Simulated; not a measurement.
NbTe2:

```
Te Nb
1.0
     3.72046    0.00000    0.00000
    -1.86023    3.22202    0.00000
     0.00000    0.00000    7.14827
Te Nb
2 1
Direct
  0.33333 0.66667 0.25437
  0.66667 0.33333 0.74563
  0.00000 0.00000 0.00000
```

Measurements of this composition are mostly on another form, of space group No. 12.

| Quantity | Value |
| --- | --- |
| Program | unnamed code |
| Task | relaxation of cell and atoms |
| Functional | LDA |
| Potentials or basis | built-in PAW |
| Cutoff | 420 eV (not typed: the program's choice for these potentials) |
| k mesh | 8 × 8 × 4 |
| Occupations | fermi-dirac, width 0.05 eV |
| Spin | no spin polarisation |

At the start: volume 28.56 Å³/atom.

How do energy, volume and symmetry change on relaxing?

It ends after 7 steps and the volume is 24.86 Å³/atom (-13.0 %); space group P-3m1 (No. 164, to 0.05 Å).

Step by step:
| step | energy change (eV) | largest force (eV/Å) | volume (Å³) |
| --- | --- | --- | --- |
| 1 | 0.0000 | 0.3128 | 85.69 |
| 2 | -0.0979 | 0.6031 | 75.16 |
| 3 | -0.1494 | 0.1305 | 75.46 |
| 4 | -0.1578 | 0.0350 | 75.02 |
| 5 | -0.1581 | 0.0070 | 74.19 |
| 6 | -0.1583 | 0.0003 | 74.58 |
| 7 | -0.1565 | 0.0005 | 74.58 |

Final structure:
```cif
data_structure
_symmetry_space_group_name_H-M 'P 1'
_symmetry_Int_Tables_number 1
_cell_length_a 3.6093
_cell_length_b 3.6093
_cell_length_c 6.6106
_cell_angle_alpha 90.000
_cell_angle_beta 90.000
_cell_angle_gamma 120.000
_cell_volume 74.58
loop_
_atom_site_label
_atom_site_type_symbol
_atom_site_fract_x
_atom_site_fract_y
_atom_site_fract_z
_atom_site_occupancy
Te1 Te 0.33333 0.66667 0.27495 1
Te2 Te 0.66667 0.33333 0.72505 1
Nb1 Nb 0.00000 0.00000 0.00000 1
```

Caveat: the plane-wave basis is chosen anew once the cell has moved, so the energies of steps on either side of that aren't comparable; the PAW data sets come from PBE, with cores solved anew for the run's functional, which leaves a small shift of forces and pressure.

Run time: the LDA cell relaxation behind this (3 atoms in its input) took 15 s (wall time) on 2 threads of Intel Xeon 6975P-C (Granite Rapids), with a peak memory of 0.45 GiB. The command was `dft run input.yaml --threads 2 --pin off --max-ram 5632MiB --backend cpu --events-out ev --progress --plain --runs-dir out`. The host was shared with other jobs. The program was a development build.
